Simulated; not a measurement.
# Ag (Fm-3m): further runs, part 2 of 2

Earlier steps stand in the parts before.

### Step 4. Relaxation of cell and atoms, RPBE+D4

input.yaml reads:

```yaml
crystal:
  lattice:
    - [0.0, 2.04275, 2.04275]
    - [2.04275, 0.0, 2.04275]
    - [2.04275, 2.04275, 0.0]
  atoms:
    - { symbol: Ag, position: [0.0, 0.0, 0.0] }
hamiltonian:
  xc: rpbe
  pseudopotentials: { kind: paw }
  dispersion: d4
kpoints:
  mp_grid: { grid: [11, 11, 11] }
scf:
  occupations: { method: fermi_dirac, width: 0.05 }
output:
  forces: true
  stress: true
relax:
  f_tol: 0.01
  max_steps: 40
  cell: { stress_tol: 0.05 }
```

Potentials or basis: built-in PAW.

Started as:

```
$ dft run input.yaml --threads 2 --pin off --max-ram 5632MiB --backend cpu --events-out ev --progress --plain --runs-dir out
```

Log:

```text
Warning: RAYON_NUM_THREADS=2 ignored (pool sized by the plan → 2); use --threads N
Engine: dft, aarch64-unknown-linux-gnu
Pseudopotentials: kind: paw
Pseudopotential: Ag, paw, valence charge 19, recommended cutoff 420 eV (normal), Ag.paw
Functional definition: RPBE
  parameter kappa = 0.804
  parameter beta = 0.06672455060314922
  exchange = rpbe_x(kappa = kappa, mu = beta*pi^2/3)
  correlation = pbe_c(beta = beta)
Crystal: 1 atoms, lattice volume = 17.048 Å³
Basis set: ecut = 420 eV, 331 PW (Γ), exchange–correlation on 40×40×40 points (8 copies of the dense FFT grid, shifted against one another)
Bands: 14, of which v1, the nominal top of the filled ones, is band 10 counted from 1 (9 counted from 0)
Symmetry: 48 space group operations
Space group: Fm-3m (ITA 225), of the structure as read, at distance tolerance 2.6e-5 Å
k-points: 56 of 1331
Non-local potential: Ag, projectors of the file, l = 0: 3, l = 1: 2, l = 2: 2, l = 3: 1
PAW form: soft (Blöchl's): semilocal exchange-correlation on the pseudo side does not see the compensation charge
PAW frozen core: Ag, regenerated for the run's functional, and the local potential with it (the file was generated under x = pbe(κ = 0.804, μ = 0.2195149727645171), c = pbe(β = 0.06672455060314922))
PAW one-centre angular grid: Ag, 590 points (default); XC on 64 Gauss nodes
Initial density: superposition of atomic densities (neutral atoms: chi_scale 0, normalization atom), corrected by the library's trained network
Initial wavefunctions: pseudopotential atomic-orbital guess
Functional: x = rpbe, c = pbe(β = 0.06672455060314922)
SCF iter   1: F=—  HF=-7599.624676 eV  |F-HF|=—  |Δ(HF+E_count)|=         —  Δρ=4.83e-3  dr2=3.41e-3  ethr=1.77e-3  ⟨swp⟩=4.6  Hψ=3976  notcnv=0
[... 40 lines left out ...]
basis re-selected at this cell: Δ(F+E_penalty+E_count) = +8.769e-5 eV, ΔP = +0.004 GPa vs the last step (what re-selecting the basis moved, of the pressure what is left beyond the Pulay correction that the steps carried, after the strain that the cell walked since its last selection, with what the two solves' SCF thresholds leave and, on support functions, any second-order correction that the steps lacked; it is no measure of the basis error at this ecutwfc). This SCF's stress stands 1.68e-2 GPa from its target on what of the cell is left free (relax.cell.stress_tol is 5.00e-2 GPa) and its largest allowed force component is 0.00e0 eV/Å (relax.f_tol is 1.00e-2 eV/Å): within both
SCF converged after 5 iterations
Free energy (F): -7599.624620 eV
Harris-Foulkes:  -7599.624620 eV  (|F-HF|=0.00e0)
Internal energy: -7599.622086 eV  (E = F + TS)
E sigma→0 (E₀):  -7599.623353 eV
Entropy (-TS):   -0.002534 eV (-2.534 meV/atom)
Fermi energy:    17.988040 eV
--- Per-component energies (eV) ---
  E_band       = -228.173891
  E_kinetic    = 527.744949
  E_local      = -2178.038982  (includes V_loc(G=0)·N_el)
  E_nonlocal   = 78.862947
  E_hartree    = 994.689633
  E_xc         = -185.421935
  E_vxc        = -235.258729  (∫ρ·V_xc dr)
  E_paw        = -3909.787599  (= ΣΔE_a)
  E_vpaw       = -410.863674  (= ΣTr[D̂ρ^β])
  E_aug_tail   = 0.000339  (compensation charges beyond the density's cutoff)
  E_ewald      = -2926.432475
  E_disp       = -1.128329  (pairwise vdW)
  E_core_change = -0.110634  (= ΣΔE_core)
  E_smearing   = -0.002534  (= −TS)
  E_closure    = 0.000000  (closes the sum)
  Σ components = -7599.624620   (vs F -7599.624620, Δ=0.00e0)
--- Forces (eV/Å), atoms counted from 1 ---
  atom   1  Ag    -0.00000000     0.00000000    -0.00000000
  max |Σ_I F_I| component: 1.54e-32 eV/Å
--- Stress (GPa, compression-positive) ---
       -0.016762      -0.000000       0.000000
        0.000000      -0.016762      -0.000000
        0.000000       0.000000      -0.016762
  P = ⅓ Tr σ = -0.0168 GPa (-0.168 kbar)
--- Relaxed structure (3 steps of the walk, 3 accepted, 1 SCFs on fresh bases) ---
  F+E_penalty+E_count = -7599.62462017 eV   max|allowed force component| = 0.000e0 eV/Å   (the final SCF, on the basis selected at the relaxed cell)
  cell:  # Å, volume = 16.8807 Å³
    - [1.0349974441819168e-34, 2.036042214222301, 2.036042214222301]
    - [2.036042214222301, -6.209984665091499e-35, 2.036042214222301]
    - [2.036042214222301, 2.036042214222301, -1.9107645123358462e-34]
  atoms:
    - { symbol: Ag, position: [0.0, 0.0, 0.0] }
```

It took 1.6 s on 2 threads of Arm Neoverse V2, shared host; peak memory 0.27 GiB.

What came out:

* Free energy: -7599.6246 eV
* Relaxed volume: 16.88 Å³/atom
* Relaxed cell: a = 2.879 Å, b = 2.879 Å, c = 2.879 Å, α = 60.00°, β = 60.00°, γ = 60.00°
* Space group after relaxing (to 0.05 Å): Fm-3m (No. 225)
* Energy gained by relaxing: 0.6 meV/atom
* Ionic steps: 4
* Pressure after relaxing: 0.0 GPa

The path:
| step | energy change (eV) | largest force (eV/Å) | volume (Å³) |
| --- | --- | --- | --- |
| 1 | 0.0000 | 0.0000 | 17.05 |
| 2 | -0.0004 | 0.0000 | 16.75 |
| 3 | -0.0006 | 0.0000 | 16.88 |
| 4 | -0.0006 | 0.0000 | 16.88 |

Final structure:
```yaml
crystal:
  lattice:
    - [0.00000, 2.03604, 2.03604]
    - [2.03604, 0.00000, 2.03604]
    - [2.03604, 2.03604, 0.00000]
  atoms:
    - { symbol: Ag, position: [0.00000, 0.00000, 0.00000] }
```

Caveat: the plane-wave basis is chosen anew once the cell has moved, so the energies of steps on either side of that aren't comparable; the PAW data sets come from PBE, with cores solved anew for the run's functional, which leaves a small shift of forces and pressure.

### Step 5. Relaxation of cell and atoms, revPBE+D3(BJ)

input.yaml, as its differences from that of step 4:

```diff
@@ -8,5 +8,5 @@
 hamiltonian:
-  xc: rpbe
+  xc: revpbe
   pseudopotentials: { kind: paw }
-  dispersion: d4
+  dispersion: d3bj
 kpoints:
```

Potentials or basis: built-in PAW.

Started as:

```
$ dft run input.yaml --threads 2 --pin off --max-ram 5632MiB --backend cpu --events-out ev --progress --plain --runs-dir out
```

Log:

```text
Warning: RAYON_NUM_THREADS=2 ignored (pool sized by the plan → 2); use --threads N
[... 3 set-up lines as earlier in the session ...]
Functional definition: revPBE
  parameter kappa = 1.245
[... 1 set-up line as earlier in the session ...]
  exchange = pbe_x(kappa = kappa, mu = beta*pi^2/3)
[... 1 set-up line as earlier in the session ...]
Crystal: 1 atoms, lattice volume = 17.048 Å³
Basis set: ecut = 420 eV, 331 PW (Γ), exchange–correlation on 40×40×40 points (8 copies of the dense FFT grid, shifted against one another)
Bands: 14, of which v1, the nominal top of the filled ones, is band 10 counted from 1 (9 counted from 0)
[... 2 set-up lines as earlier in the session ...]
k-points: 56 of 1331
[... 6 set-up lines as earlier in the session ...]
Functional: x = revpbe(κ = 1.245, μ = 0.2195149727645171), c = pbe(β = 0.06672455060314922)
SCF iter   1: F=—  HF=-7597.338606 eV  |F-HF|=—  |Δ(HF+E_count)|=         —  Δρ=3.43e-3  dr2=1.66e-3  ethr=1.77e-3  ⟨swp⟩=4.6  Hψ=3979  notcnv=0
preconditioner: auto → none  [metal: Δε(μ)=0.096 eV  Ē_g=16.314 eV  σ=0.050 eV  W_gap=0.44  n_scr=8 (ndim 8)  ℏωp=29.8 eV  f_vac=0.000  D(μ)=0.36/eV (n_scr^D=0)  sad-step TF]
SCF iter   2: F=—  HF=-7597.338421 eV  |F-HF|=—  |Δ(HF+E_count)|=   1.86e-4  Δρ=1.14e-3  dr2=1.22e-4  ethr=8.73e-6  ⟨swp⟩=2.1  Hψ=1517  notcnv=0
SCF iter   3: F=—  HF=-7597.338449 eV  |F-HF|=—  |Δ(HF+E_count)|=   2.83e-5  Δρ=3.76e-4  dr2=5.47e-6  ethr=6.44e-7  ⟨swp⟩=2.4  Hψ=1053  notcnv=0
SCF iter   4: F=—  HF=-7597.338451 eV  |F-HF|=—  |Δ(HF+E_count)|=   1.60e-6  Δρ=4.16e-5  dr2=1.55e-7  ethr=2.88e-8  ⟨swp⟩=2.0  Hψ=1225  notcnv=0
iter 5 did not close the SCF: its close was put off for the readings that it lacked (scf_convergence_deferred on its scf_iter line)
SCF iter   5: F=-7597.338451 eV  HF=-7597.338451 eV  |F-HF|=7.16e-9  |Δ(HF+E_count)|=   1.51e-7  Δρ=7.98e-6  dr2=8.84e-9  ethr=8.15e-10  ⟨swp⟩=2.3  Hψ=1169  notcnv=0
SCF iter   6: F=-7597.338451 eV  HF=-7597.338451 eV  |F-HF|=8.91e-11  |Δ(HF+E_count)|=   2.31e-9  Δρ=9.14e-7  dr2=1.17e-10  ethr=4.65e-11  ⟨swp⟩=1.9  Hψ=2339  notcnv=0
SCF 1 converged in 6 iterations: F = -7597.338451 eV  dr2 = 1.17e-10
relax step   1: F+E_penalty+E_count = -7597.33845088 eV  Δ(F+E_penalty+E_count) = +0.000e0 eV  max|allowed force component| = 0.000e0 eV/Å  Δτ_max = 0.0000 Å  P = -3.579 GPa  Ω = 17.048 Å³  (6 SCF iters, dr2 threshold 1.00e-7 eV, accepted)
Crystal: 1 atoms, lattice volume = 16.059 Å³
[... 2 set-up lines as earlier in the session ...]
iter 1 solved again at ethr=2.87e-5 eV; its pass at ethr=3.10e-3 eV (dr2=5.45e-3 eV) is discarded
SCF iter   1: F=—  HF=-7597.342664 eV  |F-HF|=—  |Δ(HF+E_count)|=         —  Δρ=5.60e-3  dr2=5.49e-3  ethr=2.87e-5  ⟨swp⟩=1.0  Hψ=5350  notcnv=0
[... 11 lines left out ...]
SCF iter   2: F=—  HF=-7597.345270 eV  |F-HF|=—  |Δ(HF+E_count)|=   2.91e-4  Δρ=1.51e-3  dr2=1.92e-4  ethr=6.04e-6  ⟨swp⟩=2.2  Hψ=1129  notcnv=0
SCF iter   3: F=—  HF=-7597.345203 eV  |F-HF|=—  |Δ(HF+E_count)|=   6.76e-5  Δρ=4.39e-4  dr2=1.65e-5  ethr=1.01e-6  ⟨swp⟩=2.6  Hψ=1248  notcnv=0
SCF iter   4: F=—  HF=-7597.345205 eV  |F-HF|=—  |Δ(HF+E_count)|=   2.42e-6  Δρ=4.35e-5  dr2=1.06e-7  ethr=8.71e-8  ⟨swp⟩=2.0  Hψ=1282  notcnv=0
SCF iter   5: F=-7597.345205 eV  HF=-7597.345205 eV  |F-HF|=3.96e-10  |Δ(HF+E_count)|=   7.20e-8  Δρ=2.45e-6  dr2=3.02e-10  ethr=5.26e-10  ⟨swp⟩=3.6  Hψ=2172  notcnv=0
SCF 3 converged in 5 iterations: F = -7597.345205 eV  dr2 = 3.02e-10
relax step   3: F+E_penalty+E_count = -7597.34520514 eV  Δ(F+E_penalty+E_count) = -4.084e-3 eV  max|allowed force component| = 0.000e0 eV/Å  Δτ_max = 0.0000 Å  P = -0.264 GPa  Ω = 16.523 Å³  energy of the carried Pulay correction = +2.491e-4 eV  (5 SCF iters, dr2 threshold 1.00e-7 eV, accepted)
Crystal: 1 atoms, lattice volume = 16.487 Å³
iter 1 solved again at ethr=3.39e-8 eV; its pass at ethr=3.10e-3 eV (dr2=6.44e-6 eV) is discarded
SCF iter   1: F=—  HF=-7597.345254 eV  |F-HF|=—  |Δ(HF+E_count)|=         —  Δρ=2.06e-4  dr2=7.76e-6  ethr=3.39e-8  ⟨swp⟩=2.1  Hψ=5003  notcnv=0
preconditioner: auto → none  [insulator: Δε(μ)=0.136 eV  Ē_g=16.627 eV  σ=0.050 eV  W_gap=0.59  n_scr=8 (ndim 8)  ℏωp=30.3 eV  f_vac=0.000  D(μ)=0.26/eV (n_scr^D=0)  ε∞_Penn≈4.3]
SCF iter   2: F=—  HF=-7597.345254 eV  |F-HF|=—  |Δ(HF+E_count)|=   7.95e-7  Δρ=1.17e-4  dr2=1.15e-6  ethr=3.39e-8  ⟨swp⟩=2.1  Hψ=1128  notcnv=0
SCF iter   3: F=-7597.345253 eV  HF=-7597.345253 eV  |F-HF|=2.15e-8  |Δ(HF+E_count)|=   3.70e-7  Δρ=3.33e-5  dr2=9.48e-8  ethr=5.26e-10  ⟨swp⟩=2.5  Hψ=2918  notcnv=0
SCF 4 converged in 3 iterations: F = -7597.345253 eV  dr2 = 9.48e-8
relax step   4: F+E_penalty+E_count = -7597.34525321 eV  Δ(F+E_penalty+E_count) = -4.808e-5 eV  max|allowed force component| = 0.000e0 eV/Å  Δτ_max = 0.0000 Å  P = -0.005 GPa  Ω = 16.487 Å³  energy of the carried Pulay correction = +2.666e-4 eV  (3 SCF iters, dr2 threshold 1.00e-7 eV, accepted)
[... 1 set-up line as earlier in the session ...]
iter 1 solved again at ethr=5.00e-9 eV; its pass at ethr=3.10e-3 eV (dr2=9.49e-7 eV) is discarded
SCF iter   1: F=—  HF=-7597.344970 eV  |F-HF|=—  |Δ(HF+E_count)|=         —  Δρ=1.20e-4  dr2=5.26e-7  ethr=5.00e-9  ⟨swp⟩=3.0  Hψ=6204  notcnv=0
preconditioner: auto → none  [insulator: Δε(μ)=0.136 eV  Ē_g=16.629 eV  σ=0.050 eV  W_gap=0.59  n_scr=8 (ndim 8)  ℏωp=30.3 eV  f_vac=0.000  D(μ)=0.26/eV (n_scr^D=0)  ε∞_Penn≈4.3]
SCF iter   2: F=—  HF=-7597.344971 eV  |F-HF|=—  |Δ(HF+E_count)|=   9.15e-7  Δρ=5.10e-5  dr2=1.31e-7  ethr=2.77e-9  ⟨swp⟩=3.0  Hψ=1360  notcnv=0
SCF iter   3: F=—  HF=-7597.344971 eV  |F-HF|=—  |Δ(HF+E_count)|=   2.51e-8  Δρ=2.28e-5  dr2=5.33e-8  ethr=6.89e-10  ⟨swp⟩=2.0  Hψ=1068  notcnv=0
SCF iter   4: F=—  HF=-7597.344971 eV  |F-HF|=—  |Δ(HF+E_count)|=   1.42e-8  Δρ=2.72e-6  dr2=1.91e-10  ethr=2.80e-10  ⟨swp⟩=2.5  Hψ=1242  notcnv=0
SCF iter   5: F=-7597.344971 eV  HF=-7597.344971 eV  |F-HF|=0.00e0  |Δ(HF+E_count)|=  8.58e-10  Δρ=7.86e-8  dr2=5.16e-13  ethr=1.00e-12  ⟨swp⟩=3.4  Hψ=3171  notcnv=0
SCF 5 converged in 5 iterations: F = -7597.344971 eV  dr2 = 5.16e-13
relax step   5: F+E_penalty+E_count = -7597.34497121 eV  Δ(F+E_penalty+E_count) = +2.820e-4 eV  max|allowed force component| = 0.000e0 eV/Å  Δτ_max = 0.0000 Å  P = +0.007 GPa  Ω = 16.487 Å³  stress off target by 7.13e-3 GPa  SCF on the basis re-selected at this cell (its energy is not comparable with the rows above)  (5 SCF iters)
basis re-selected at this cell: Δ(F+E_penalty+E_count) = +2.820e-4 eV, ΔP = +0.012 GPa vs the last step (what re-selecting the basis moved, of the pressure what is left beyond the Pulay correction that the steps carried, after the strain that the cell walked since its last selection, with what the two solves' SCF thresholds leave and, on support functions, any second-order correction that the steps lacked; it is no measure of the basis error at this ecutwfc). This SCF's stress stands 7.13e-3 GPa from its target on what of the cell is left free (relax.cell.stress_tol is 5.00e-2 GPa) and its largest allowed force component is 0.00e0 eV/Å (relax.f_tol is 1.00e-2 eV/Å): within both
SCF converged after 5 iterations
Free energy (F): -7597.344971 eV
Harris-Foulkes:  -7597.344971 eV  (|F-HF|=0.00e0)
Internal energy: -7597.342835 eV  (E = F + TS)
E sigma→0 (E₀):  -7597.343903 eV
Entropy (-TS):   -0.002136 eV (-2.136 meV/atom)
Fermi energy:    18.479512 eV
--- Per-component energies (eV) ---
  E_band       = -219.702988
  E_kinetic    = 528.067278
  E_local      = -2140.916504  (includes V_loc(G=0)·N_el)
  E_nonlocal   = 79.047345
  E_hartree    = 980.244924
  E_xc         = -185.543439
  E_vxc        = -235.553641  (∫ρ·V_xc dr)
  E_paw        = -3907.430231  (= ΣΔE_a)
  E_vpaw       = -410.837600  (= ΣTr[D̂ρ^β])
  E_aug_tail   = 0.000325  (compensation charges beyond the density's cutoff)
  E_ewald      = -2949.566637
  E_disp       = -1.166437  (pairwise vdW)
  E_core_change = -0.079459  (= ΣΔE_core)
  E_smearing   = -0.002136  (= −TS)
  E_closure    = -0.000000  (closes the sum)
  Σ components = -7597.344971   (vs F -7597.344971, Δ=0.00e0)
--- Forces (eV/Å), atoms counted from 1 ---
  atom   1  Ag    -0.00000000     0.00000000     0.00000000
  max |Σ_I F_I| component: 2.88e-32 eV/Å
--- Stress (GPa, compression-positive) ---
        0.007129      -0.000000       0.000000
       -0.000000       0.007129      -0.000000
        0.000000       0.000000       0.007129
  P = ⅓ Tr σ = 0.0071 GPa (0.071 kbar)
--- Relaxed structure (4 steps of the walk, 4 accepted, 1 SCFs on fresh bases) ---
  F+E_penalty+E_count = -7597.34497121 eV   max|allowed force component| = 0.000e0 eV/Å   (the final SCF, on the basis selected at the relaxed cell)
  cell:  # Å, volume = 16.4866 Å³
    - [1.0349974511982866e-34, 2.0200730446997306, 2.0200730446997306]
    - [2.0200730446997306, -6.050754359227212e-35, 2.0200730446997306]
    - [2.0200730446997306, 2.0200730446997306, -8.20036436544134e-35]
  atoms:
    - { symbol: Ag, position: [0.0, 0.0, 0.0] }
```

Run time: 1.6 s. Hardware: 2 threads of Arm Neoverse V2, shared host; peak memory 0.27 GiB.

What came out:

```yaml
Free_energy: -7597.3450 eV
Relaxed_volume: 16.49 Å³/atom
Relaxed_cell: a = 2.857 Å, b = 2.857 Å, c = 2.857 Å, α = 60.00°, β = 60.00°, γ = 60.00°
Space_group_after_relaxing_to_0.05_Å: Fm-3m (No. 225)
Energy_gained_by_relaxing: 6.5 meV/atom
Ionic_steps: 5
Pressure_after_relaxing: 0.0 GPa
```

Step by step:
| step | energy change (eV) | largest force (eV/Å) | volume (Å³) |
| --- | --- | --- | --- |
| 1 | 0.0000 | 0.0000 | 17.05 |
| 2 | -0.0027 | 0.0000 | 16.06 |
| 3 | -0.0068 | 0.0000 | 16.52 |
| 4 | -0.0068 | 0.0000 | 16.49 |
| 5 | -0.0065 | 0.0000 | 16.49 |

Final structure:
```
Ag
1.0
     0.00000    2.02007    2.02007
     2.02007    0.00000    2.02007
     2.02007    2.02007    0.00000
Ag
1
Direct
  0.00000 0.00000 0.00000
```

Caveat: the plane-wave basis is chosen anew once the cell has moved, so the energies of steps on either side of that aren't comparable; the PAW data sets come from PBE, with cores solved anew for the run's functional, which leaves a small shift of forces and pressure.

### Step 6. Relaxation of cell and atoms, revPBE+D4

input.yaml, as its differences from that of step 5:

```diff
@@ -10,3 +10,3 @@
   pseudopotentials: { kind: paw }
-  dispersion: d3bj
+  dispersion: d4
 kpoints:
```

Potentials or basis: built-in PAW.

Started as:

```
$ dft run input.yaml --threads 2 --pin off --max-ram 5632MiB --backend cpu --events-out ev --progress --plain --runs-dir out
```

Run time: 1.7 s. Hardware: 2 threads of Arm Neoverse V2, shared host; peak memory 0.27 GiB.

The run converged. Its results:

| Item | Value |
| --- | --- |
| Free energy | -7597.1757 eV |
| Relaxed volume | 16.85 Å³/atom |
| Relaxed cell | a = 2.878 Å, b = 2.878 Å, c = 2.878 Å, α = 60.00°, β = 60.00°, γ = 60.00° |
| Space group after relaxing (to 0.05 Å) | Fm-3m (No. 225) |
| Energy gained by relaxing | 0.8 meV/atom |
| Ionic steps | 4 |
| Pressure after relaxing | 0.0 GPa |

Step by step:
```tsv
step	energy change (eV)	largest force (eV/Å)	volume (Å³)
1	0.0000	0.0000	17.05
2	-0.0005	0.0000	16.69
3	-0.0009	0.0000	16.85
4	-0.0008	0.0000	16.85
```

Final structure:
```
CELL_PARAMETERS angstrom
0.00000 2.03483 2.03483
2.03483 0.00000 2.03483
2.03483 2.03483 0.00000
ATOMIC_POSITIONS crystal
Ag 0.00000 0.00000 0.00000
```

Caveat: the plane-wave basis is chosen anew once the cell has moved, so the energies of steps on either side of that aren't comparable; the PAW data sets come from PBE, with cores solved anew for the run's functional, which leaves a small shift of forces and pressure.

### Step 7. Summary

```csv
level,pressure (GPa),relaxed volume (Å³/atom)
PBEsol+D4,0.0,16.21
RPBE+D3(BJ),0.0,14.20
RPBE+D4,0.0,16.88
revPBE+D3(BJ),0.0,16.49
revPBE+D4,0.0,16.85
```

Alike in all rows: task relaxation of cell and atoms; potentials or basis built-in PAW; no spin polarisation; cell relaxed; k mesh 11 × 11 × 11; cutoff (eV) 420; smearing fermi-dirac 0.05 eV.

Caveats: the plane-wave basis is chosen anew once the cell has moved, so the energies of steps on either side of that aren't comparable; the PAW data sets come from PBE, with cores solved anew for the run's functional, which leaves a small shift of forces and pressure; the volume moved by over 15 % (some runs); the volume moved by -17 % from the deposited cell, more than functionals usually miss (some runs).

Absolute energies hang on the potentials; compare differences alone.
